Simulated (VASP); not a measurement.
**A VASP 6.6.1 single-point calculation on RbCl**

INCAR

```
PREC = Accurate
GGA = PE
EDIFF = 1E-7
ISMEAR = -1
LREAL = .FALSE.
NELM = 120
ALGO = Fast
LWAVE = .FALSE.
ISIF = 2
ENCUT = 450
NSW = 0
LCHARG = .FALSE.
LASPH = .TRUE.
SIGMA = 0.02
NBANDS = 15
IBRION = -1
```

KPOINTS

```
KPOINTS created by Atomic Simulation Environment
0
Gamma
6 6 6
0 0 0
```

POSCAR

```
Rb Cl
 1.0000000000000000
    -0.0000000000000000    3.3057264435456175    3.3057264435456175
     3.3057264435456175    0.0000000000000000    3.3057264435456175
     3.3057264435456175    3.3057264435456175    0.0000000000000000
 Rb  Cl
   1   1
Cartesian
 -0.0000000000000000 -0.0000000000000000 -0.0000000000000000
  3.3057264435456175  3.3057264435456175  3.3057264435456175
```

The recommended PBE PAW datasets give the neutral cell 16 valence electrons.

Command

```
mpirun -np 1 vasp_std
```

Problem. How does this run end, and what does it give?

Solution. It converged. Results: gap between bands v and c on the k mesh 4.95 eV; least direct gap on the k mesh 4.95 eV; pressure 0.6 GPa. Band v is the last that the valence electrons fill when counted band by band, and c is the next.

OSZICAR

```
N       E                     dE             d eps       ncg     rms          rms(c)
DAV:   1     0.756801466830E+02    0.75680E+02   -0.61857E+03   480   0.822E+02
DAV:   2    -0.184063814129E+01   -0.77521E+02   -0.71515E+02   697   0.163E+02
DAV:   3    -0.689833942473E+01   -0.50577E+01   -0.50389E+01   620   0.415E+01
DAV:   4    -0.703480822287E+01   -0.13647E+00   -0.13644E+00   719   0.681E+00
DAV:   5    -0.703633583766E+01   -0.15276E-02   -0.15276E-02   649   0.593E-01    0.309E+00
RMM:   6    -0.667412245260E+01    0.36221E+00   -0.46460E-01   547   0.260E+00    0.223E+00
RMM:   7    -0.665583533941E+01    0.18287E-01   -0.21731E-01   626   0.176E+00    0.155E+00
RMM:   8    -0.667292523080E+01   -0.17090E-01   -0.31798E-02   573   0.102E+00    0.579E-01
RMM:   9    -0.666945167524E+01    0.34736E-02   -0.41429E-03   676   0.333E-01    0.312E-01
RMM:  10    -0.667096387849E+01   -0.15122E-02   -0.12921E-02   644   0.449E-01    0.345E-01
RMM:  11    -0.666980210605E+01    0.11618E-02   -0.14746E-03   645   0.173E-01    0.106E-01
RMM:  12    -0.666976619698E+01    0.35909E-04   -0.40534E-04   706   0.903E-02    0.183E-02
RMM:  13    -0.666978125259E+01   -0.15056E-04   -0.63089E-05   693   0.385E-02    0.146E-02
RMM:  14    -0.666978180950E+01   -0.55691E-06   -0.29388E-05   737   0.228E-02    0.715E-03
RMM:  15    -0.666978273878E+01   -0.92928E-06   -0.77551E-06   728   0.113E-02    0.242E-03
RMM:  16    -0.666978324479E+01   -0.50600E-06   -0.32053E-06   697   0.674E-03    0.445E-04
RMM:  17    -0.666978354116E+01   -0.29637E-06   -0.11847E-06   670   0.434E-03    0.117E-03
RMM:  18    -0.666978356625E+01   -0.25093E-07   -0.51002E-07   575   0.287E-03
   1 F= -.66697836E+01 E0= -.66697836E+01  d E =-.144686E-11
```

On sound settings PBE gives a gap of 4.95 eV on its mesh and a pressure of 0.6 GPa for the intended cell.

The VASP run behind this (2 atoms in its input) took 19 s (wall time) on one MPI rank of Intel Xeon Platinum 8488C. The host was shared with other jobs, which can slow a run.
